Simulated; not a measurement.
A relaxation computed with an electronic-structure code, from input to last step.

```yaml
crystal:
  lattice:
    - [1.4989498179, 0.8654190808, 4.6473555928]
    - [-1.4989498179, 0.8654190808, 4.6473555928]
    - [0.0, -1.7308381617, 4.6473555928]
  atoms:
    - { symbol: Ti, position: [0.247637208, 0.247637208, 0.247637208] }
    - { symbol: Ti, position: [0.752362792, 0.752362792, 0.752362792] }
    - { symbol: C, position: [0.5, 0.5, 0.5] }
basis:
  ecutwfc: 420
kpoints:
  mp_grid: { grid: [18, 18, 18] }
hamiltonian:
  xc: pbe
scf:
  occupations: { method: gaussian, width: 0.1 }
output:
  forces: true
  stress: true
  eigenvalues: true
  write_density: true
  write_potential: true
  elf: true
  volumetric_format: npy
relax:
  adjacent_minimum: "off"
  f_tol: 0.01
  max_steps: 30
  cell: { stress_tol: 0.1, fix: [volume] }
```

```bash
dft run input.yaml --threads 1 --pin off --max-ram 2560MiB --backend cpu --events-out ev --progress --plain --runs-dir out
```

All numbers below come from an electronic-structure code, DFT PBE, scalar-relativistic, plane waves, PAW.

The volume is held at 0.91 times that of the relaxed cell.

Of 4 frames 3 are shown, positions in Å and forces in eV/Å; the SCF threshold varies from step to step. Steps run on the plane waves of an earlier cell, with a Pulay correction in the pressure. The basis is chosen afresh for the last frame, the zero of the energies, and at times for earlier ones too; energy and pressure step there, also at an unchanged geometry.

```xyz
3
Lattice="1.4990 0.8654 4.6474 -1.4990 0.8654 4.6474 0.0000 -1.7308 4.6474" Properties=species:S:1:pos:R:3:forces:R:3 pbc="T T T" step=1 free_energy_over_end_meV_per_atom=1.87 pressure_GPa=17.23
Ti    0.0000    0.0000    3.4526    0.0000    0.0000    0.3652
Ti    0.0000    0.0000   10.4895    0.0000    0.0000   -0.3652
C     0.0000    0.0000    6.9710    0.0000    0.0000    0.0000
3
Lattice="1.5017 0.8670 4.6305 -1.5017 0.8670 4.6305 0.0000 -1.7340 4.6305" Properties=species:S:1:pos:R:3:forces:R:3 pbc="T T T" step=2 free_energy_over_end_meV_per_atom=0.01 pressure_GPa=15.61
Ti    0.0000    0.0000    3.4561    0.0000    0.0000   -0.0190
Ti    0.0000    0.0000   10.4355    0.0000    0.0000    0.0190
C     0.0000    0.0000    6.9458    0.0000    0.0000    0.0000
3
Lattice="1.5010 0.8666 4.6347 -1.5010 0.8666 4.6347 0.0000 -1.7332 4.6347" Properties=species:S:1:pos:R:3:forces:R:3 pbc="T T T" step=4 free_energy_over_end_meV_per_atom=0.00 pressure_GPa=15.70
Ti    0.0000    0.0000    3.4583    0.0000    0.0000   -0.0022
Ti    0.0000    0.0000   10.4458    0.0000    0.0000    0.0022
C     0.0000    0.0000    6.9521    0.0000    0.0000    0.0000
```

The run took 92 s on 1 thread of Intel(R) Xeon(R) Platinum 8259CL CPU @ 2.50GHz (Skylake/Cascade Lake) (shared host), peak memory 0.68 GiB.